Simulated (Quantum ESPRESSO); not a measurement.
# TiAu (P-6m2) in Quantum ESPRESSO: settings compared

One crystal, TiAu, is run at these levels: PBE, PBEsol; tasks: single point, equation of state.

All numbers are computed with Quantum ESPRESSO 7.5; they aren't measurements. Logs are shortened: lines on timing, memory, paths and dates and some standing lists are left out, and cuts for length are marked.

## Step 1: The crystal as given

Symmetry: P-6m2, No. 187, hexagonal system. Conventional cell: a = 2.986 Å, b = 2.986 Å, c = 4.554 Å, α = 90.00°, β = 90.00°, γ = 120.00°. Around Au (site symmetry -6m2) lie 6 Ti at 2.86 Å and 6 Au at 2.99 Å. Ti (site symmetry -6m2) is surrounded by 6 Au at 2.86 Å and 6 Ti at 2.99 Å.

Measurements of this composition are mostly on another form, of space group No. 51.

## Step 2: Single point, PBE, 16.53 Å³/atom

The input, pw.in:

```
&CONTROL
  calculation = 'scf'
  prefix = 'pwscf'
  outdir = './tmp'
  pseudo_dir = './pseudo'
  tprnfor = .true.
  tstress = .true.
  disk_io = 'nowf'
/
&SYSTEM
  ibrav = 0
  nat = 2
  ntyp = 2
  ecutwfc = 60
  ecutrho = 440
  nbnd = 23
  occupations = 'smearing'
  smearing = 'fd'
  degauss = 0.00367493
/
&ELECTRONS
  conv_thr = 4d-10
  electron_maxstep = 120
  mixing_beta = 0.5
/
ATOMIC_SPECIES
Au   196.9666 Au_ONCV_PBE-1.0.oncvpsp.upf
Ti    47.8670 ti_pbe_v1.4.uspp.F.UPF
CELL_PARAMETERS angstrom
   2.9255103325    0.0000000000    0.0000000000
  -1.4627551662    2.5335662670    0.0000000000
   0.0000000000    0.0000000000    4.4610527716
ATOMIC_POSITIONS crystal
Au     0.3333333333    0.6666666667    0.5000000000
Ti     0.0000000000    0.0000000000    0.0000000000
K_POINTS automatic
10 10 6 0 0 0
```

Potentials or basis: SSSP 1.3 efficiency PBE.

Command:

```sh
$ OMP_NUM_THREADS=1 pw.x -in pw.in > pw.out
```

pw.out:

```text
This program is part of the open-source Quantum ESPRESSO suite
     for quantum simulation of materials; please cite
[... 9 lines left out ...]
     --------------------
     sticks:   dense  smooth     PW     G-vecs:    dense   smooth      PW
     Sum         925     511    151                34833    14039    2369

     Using Slab Decomposition

     bravais-lattice index     =            0
     lattice parameter (alat)  =       5.5284  a.u.
     unit-cell volume          =     223.1351 (a.u.)^3
     number of atoms/cell      =            2
     number of atomic types    =            2
     number of electrons       =        31.00
     number of Kohn-Sham states=           23
     kinetic-energy cutoff     =      60.0000  Ry
     charge density cutoff     =     440.0000  Ry
     scf convergence threshold =      4.0E-10
     mixing beta               =       0.5000
     number of iterations used =            8  plain     mixing
     Exchange-correlation=  SLA  PW   PBX  PBC
                           (   1   4   3   4   0   0   0)

     celldm(1)=   5.528413  celldm(2)=   0.000000  celldm(3)=   0.000000
     celldm(4)=   0.000000  celldm(5)=   0.000000  celldm(6)=   0.000000

     crystal axes: (cart. coord. in units of alat)
               a(1) = (   1.000000   0.000000   0.000000 )
               a(2) = (  -0.500000   0.866025   0.000000 )
               a(3) = (   0.000000   0.000000   1.524880 )

     reciprocal axes: (cart. coord. in units 2 pi/alat)
               b(1) = (  1.000000  0.577350 -0.000000 )
               b(2) = (  0.000000  1.154701  0.000000 )
               b(3) = (  0.000000 -0.000000  0.655789 )

     PseudoPot. # 1 for Au read from file:
     Au_ONCV_PBE-1.0.oncvpsp.upf
     Pseudo is Norm-conserving, Zval = 19.0
     Generated using ONCVPSP code by D. R. Hamann
     Using radial grid of 1278 points,  8 beta functions with:
                l(1) =   0
                l(2) =   0
                l(3) =   1
                l(4) =   1
                l(5) =   2
                l(6) =   2
                l(7) =   3
                l(8) =   3

     PseudoPot. # 2 for Ti read from file:
     ti_pbe_v1.4.uspp.F.UPF
     Pseudo is Ultrasoft + core correction, Zval = 12.0
     Generated by new atomic code, or converted to UPF format
     Using radial grid of  851 points,  6 beta functions with:
                l(1) =   0
                l(2) =   0
                l(3) =   1
                l(4) =   1
                l(5) =   2
                l(6) =   2
     Q(r) pseudized with  6 coefficients,  rinner =    1.000   1.000   1.000
                                                       1.000   1.000

     atomic species   valence    mass     pseudopotential
     Au               19.00   196.96660     Au( 1.00)
     Ti               12.00    47.86700     Ti( 1.00)

     12 Sym. Ops. (no inversion) found

   Cartesian axes

     site n.     atom                  positions (alat units)
         1        Au     tau(   1) = (  -0.0000000   0.5773503   0.7624401  )
         2        Ti     tau(   2) = (   0.0000000   0.0000000   0.0000000  )

     number of k points=    56  Fermi-Dirac smearing, width (Ry)=  0.0037
                       cart. coord. in units 2pi/alat
        k(    1) = (   0.0000000   0.0000000   0.0000000), wk =   0.0033333
        k(    2) = (   0.0000000   0.0000000   0.1092982), wk =   0.0066667
        k(    3) = (   0.0000000   0.0000000   0.2185964), wk =   0.0066667
        k(    4) = (   0.0000000   0.0000000  -0.3278946), wk =   0.0033333
        k(    5) = (   0.0000000   0.1154701   0.0000000), wk =   0.0200000
        k(    6) = (   0.0000000   0.1154701   0.1092982), wk =   0.0400000
[... 48 lines left out ...]
        k(   55) = (   0.3000000   0.5196152   0.2185964), wk =   0.0400000
        k(   56) = (   0.3000000   0.5196152  -0.3278946), wk =   0.0200000

     Dense  grid:    34833 G-vectors     FFT dimensions: (  40,  40,  60)

     Smooth grid:    14039 G-vectors     FFT dimensions: (  27,  27,  45)

     Check: negative core charge=   -0.000003

     Initial potential from superposition of free atoms

     starting charge      29.9999, renormalised to      31.0000

     negative rho (up, down):  1.360E-03 0.000E+00
     Starting wfcs are   20 randomized atomic wfcs +    3 random wfcs

     Self-consistent Calculation

     iteration #  1     ecut=    60.00 Ry     beta= 0.50
     Davidson diagonalization with overlap
     ethr =  1.00E-02,  avg # of iterations =  4.1

     negative rho (up, down):  6.920E-06 0.000E+00

     total energy              =    -379.47754915 Ry
     estimated scf accuracy    <      22.30684500 Ry

     iteration #  2     ecut=    60.00 Ry     beta= 0.50
     Davidson diagonalization with overlap
     ethr =  1.00E-02,  avg # of iterations =  4.9

     negative rho (up, down):  1.547E-04 0.000E+00

     total energy              =    -394.38741856 Ry
     estimated scf accuracy    <      30.47755087 Ry

     iteration #  3     ecut=    60.00 Ry     beta= 0.50
     Davidson diagonalization with overlap
     ethr =  1.00E-02,  avg # of iterations =  3.9

     negative rho (up, down):  2.742E-04 0.000E+00

     total energy              =    -394.22481674 Ry
     estimated scf accuracy    <       7.58264811 Ry

     iteration #  4     ecut=    60.00 Ry     beta= 0.50
     Davidson diagonalization with overlap
     ethr =  1.00E-02,  avg # of iterations =  2.7
[... 91 lines left out ...]
     negative rho (up, down):  4.051E-04 0.000E+00

     total energy              =    -393.94507109 Ry
     estimated scf accuracy    <       0.00000005 Ry

     iteration # 15     ecut=    60.00 Ry     beta= 0.50
     Davidson diagonalization with overlap
     ethr =  1.65E-10,  avg # of iterations =  1.3

     negative rho (up, down):  4.051E-04 0.000E+00

     total energy              =    -393.94507110 Ry
     estimated scf accuracy    <          2.1E-09 Ry

     iteration # 16     ecut=    60.00 Ry     beta= 0.50
     Davidson diagonalization with overlap
     ethr =  6.70E-12,  avg # of iterations =  1.9

     negative rho (up, down):  4.051E-04 0.000E+00

     End of self-consistent calculation

          k = 0.0000 0.0000 0.0000 (  1749 PWs)   bands (ev):

   -88.3181 -39.6975 -39.5217 -39.5217 -38.8017 -15.1744 -14.7489 -14.7489
     9.0137  11.6471  13.0963  13.0963  14.1761  14.1761  17.1333  18.1782
    18.9587  18.9587  20.4645  20.4645  25.0953  32.1022  35.1079

          k = 0.0000 0.0000 0.1093 (  1755 PWs)   bands (ev):

   -88.3181 -39.7013 -39.5217 -39.5217 -38.7974 -15.1790 -14.7490 -14.7490
     9.2029  11.7655  13.0785  13.0785  14.1686  14.1686  16.2881  18.1032
    19.0188  19.0188  20.4769  20.4769  26.2867  31.8264  34.3287

          k = 0.0000 0.0000 0.2186 (  1731 PWs)   bands (ev):

   -88.3181 -39.7089 -39.5217 -39.5217 -38.7889 -15.1880 -14.7492 -14.7492
     9.6259  12.1888  13.0466  13.0466  14.1477  14.1477  14.6351  17.9754
    19.1690  19.1690  20.4703  20.4703  28.8959  31.5549  33.2344

          k = 0.0000 0.0000-0.3279 (  1748 PWs)   bands (ev):

   -88.3181 -39.7126 -39.5217 -39.5217 -38.7847 -15.1926 -14.7493 -14.7493
     9.8613  13.0324  13.0324  13.0384  13.2296  14.1345  14.1345  17.9127
    19.2630  19.2630  20.4472  20.4472  31.1587  31.4316  33.1321

          k = 0.0000 0.1155 0.0000 (  1744 PWs)   bands (ev):

   -88.3175 -39.6959 -39.5357 -39.5252 -38.7940 -15.1681 -14.7967 -14.7597
     9.3235  11.7824  12.9689  13.2818  13.8842  14.1121  17.2987  18.0419
    18.8065  19.1473  20.4735  21.0631  25.0753  32.0432  33.7864
[... 69 lines left out ...]
   -88.3124 -39.6819 -39.6524 -39.5542 -38.7292 -15.1904 -15.1138 -14.8502
    11.1308  12.1652  12.6186  13.6104  14.6856  15.1794  17.4100  17.4623
    19.3592  20.5132  21.1478  23.5154  25.3709  25.9885  28.6300

          k = 0.0000 0.4619 0.1093 (  1759 PWs)   bands (ev):

   -88.3124 -39.6827 -39.6515 -39.5542 -38.7294 -15.1894 -15.1140 -14.8505
    11.1430  12.0281  12.7884  13.6666  14.7803  15.1742  17.0213  17.8830
    19.3655  20.2691  21.1809  22.8294  24.3968  27.4214  29.1475

          k = 0.0000 0.4619 0.2186 (  1749 PWs)   bands (ev):

   -88.3124 -39.6843 -39.6498 -39.5542 -38.7298 -15.1872 -15.1144 -14.8512
    11.1914  11.8584  12.9394  13.7870  15.1089  15.1602  16.6711  18.3090
    19.4014  19.8473  21.2080  21.3227  24.2895  27.6432  30.4261

          k = 0.0000 0.4619-0.3279 (  1766 PWs)   bands (ev):

   -88.3124 -39.6850 -39.6490 -39.5542 -38.7299 -15.1860 -15.1147 -14.8515
    11.2377  11.7695  12.9757  13.8520  15.1510  15.3633  16.4805  18.5917
    19.4328  19.6542  20.5334  21.2142  24.3348  27.4212  31.4831

          k = 0.0000-0.5774 0.0000 (  1754 PWs)   bands (ev):

   -88.3118 -39.6803 -39.6659 -39.5577 -38.7216 -15.2357 -15.1074 -14.8607
    11.0775  12.0103  12.7598  13.5553  15.4603  15.7139  17.3532  17.6443
    18.8999  20.5143  21.4717  22.5508  25.7212  26.9449  28.0046

          k = 0.0000-0.5774 0.1093 (  1750 PWs)   bands (ev):

   -88.3118 -39.6808 -39.6650 -39.5576 -38.7222 -15.2345 -15.1071 -14.8611
    11.0857  11.8960  12.8852  13.6174  15.4586  15.7090  17.4473  17.7854
    18.9138  20.2484  21.4760  22.1566  24.8263  26.8279  28.5675

          k = 0.0000-0.5774 0.2186 (  1758 PWs)   bands (ev):

   -88.3118 -39.6817 -39.6632 -39.5576 -38.7234 -15.2321 -15.1066 -14.8619
    11.1211  11.7372  12.9735  13.7500  15.4538  16.0337  17.1364  18.3801
    18.9666  19.7642  21.3292  21.4808  23.6738  26.5187  29.9170

          k = 0.0000-0.5774-0.3279 (  1760 PWs)   bands (ev):

   -88.3118 -39.6822 -39.6623 -39.5576 -38.7240 -15.2308 -15.1064 -14.8622
    11.1583  11.6544  12.9768  13.8212  15.4505  16.4882  16.7891  18.6706
    18.9683  19.5382  20.9362  21.4823  23.1610  26.4061  30.9956

          k = 0.1000 0.1732 0.0000 (  1751 PWs)   bands (ev):

   -88.3164 -39.6929 -39.5599 -39.5324 -38.7801 -15.1566 -14.8789 -14.7827
     9.9100  12.0143  12.7475  13.4434  13.6769  13.9778  17.5829  17.8777
    18.5720  19.5313  20.4638  22.0613  25.0455  30.9488  31.5400

          k = 0.1000 0.1732 0.1093 (  1757 PWs)   bands (ev):

   -88.3164 -39.6958 -39.5596 -39.5324 -38.7772 -15.1598 -14.8786 -14.7829
    10.0840  12.1078  12.7439  13.3934  13.6556  13.9987  16.7096  18.2602
    18.6598  19.5702  20.4285  21.3726  26.4503  31.0746  31.6663

          k = 0.1000 0.1732 0.2186 (  1739 PWs)   bands (ev):

   -88.3164 -39.7015 -39.5590 -39.5323 -38.7715 -15.1663 -14.8780 -14.7832
    10.4834  12.3792  12.7400  13.2449  13.6257  14.0251  15.5318  18.3548
    18.8926  19.6856  20.3088  20.6325  29.0627  31.4050  32.0421

          k = 0.1000 0.1732-0.3279 (  1732 PWs)   bands (ev):

   -88.3164 -39.7043 -39.5587 -39.5323 -38.7687 -15.1695 -14.8777 -14.7833
    10.7170  12.6772  12.7146  13.0754  13.6210  14.0294  14.9310  18.3426
    19.0447  19.7953  20.2005  20.3400  31.1386  31.8035  32.3118

          k = 0.1000 0.2887 0.0000 (  1760 PWs)   bands (ev):
[... 145 lines left out ...]
   -88.3111 -39.6784 -39.6354 -39.6078 -38.7130 -15.1288 -15.1001 -15.0352
    12.2304  12.4590  12.8960  12.9288  13.0731  17.8003  17.8694  17.9335
    19.2576  19.8840  21.3625  22.6164  23.6797  27.8862  28.6900

          k = 0.3000 0.5196 0.1093 (  1758 PWs)   bands (ev):

   -88.3111 -39.6786 -39.6346 -39.6075 -38.7141 -15.1280 -15.0994 -15.0350
    12.2454  12.5124  12.8106  12.9596  13.1583  17.5994  17.8611  17.9322
    19.2887  19.5863  21.6848  22.8564  23.8566  26.5658  28.4407

          k = 0.3000 0.5196 0.2186 (  1762 PWs)   bands (ev):

   -88.3111 -39.6789 -39.6333 -39.6068 -38.7163 -15.1267 -15.0981 -15.0346
    12.2431  12.6373  12.7425  13.0462  13.2301  17.3842  17.6436  17.9446
    18.7270  19.9718  22.0725  23.0679  24.5458  25.2759  27.3403

          k = 0.3000 0.5196-0.3279 (  1756 PWs)   bands (ev):

   -88.3111 -39.6791 -39.6326 -39.6065 -38.7174 -15.1260 -15.0974 -15.0344
    12.2296  12.6644  12.7890  13.0757  13.2553  17.3993  17.4079  17.9627
    18.4375  20.3826  21.8253  23.8788  23.9981  25.4260  26.6854

     the Fermi energy is    18.0951 ev

!    total energy              =    -393.94507110 Ry
     estimated scf accuracy    <          1.1E-10 Ry
     smearing contrib. (-TS)   =      -0.00185856 Ry
     internal energy E=F+TS    =    -393.94321254 Ry

     The total energy is F=E-TS. E is the sum of the following terms:
     one-electron contribution =    -137.56560639 Ry
     hartree contribution      =      81.47577822 Ry
     xc contribution           =     -43.45340167 Ry
     ewald contribution        =    -294.39998270 Ry

     convergence has been achieved in  16 iterations

     negative rho (up, down):  4.051E-04 0.000E+00

     Forces acting on atoms (cartesian axes, Ry/au):

     atom    1 type  1   force =     0.00000000    0.00000000    0.00000000
     atom    2 type  2   force =     0.00000000    0.00000000    0.00000000

     Total force =     0.000000     Total SCF correction =     0.000000

     Computing stress (Cartesian axis) and pressure

     negative rho (up, down):  4.051E-04 0.000E+00
          total   stress  (Ry/bohr**3)                   (kbar)     P=       73.86
   0.00044767  -0.00000000   0.00000000           65.85       -0.00        0.00
  -0.00000000   0.00044767  -0.00000000           -0.00       65.85       -0.00
   0.00000000  -0.00000000   0.00061099            0.00       -0.00       89.88

=------------------------------------------------------------------------------=
   JOB DONE.
=------------------------------------------------------------------------------=
```

It took 36 s on 1 thread of Intel Xeon 6975P-C (Granite Rapids), shared host; peak memory 0.21 GiB.

What came out:

- Free energy: -5359.8957 eV
- Pressure: 7.4 GPa
- Band gap on the k mesh: none (metal or under the smearing width)

[end of part 1 of 2]
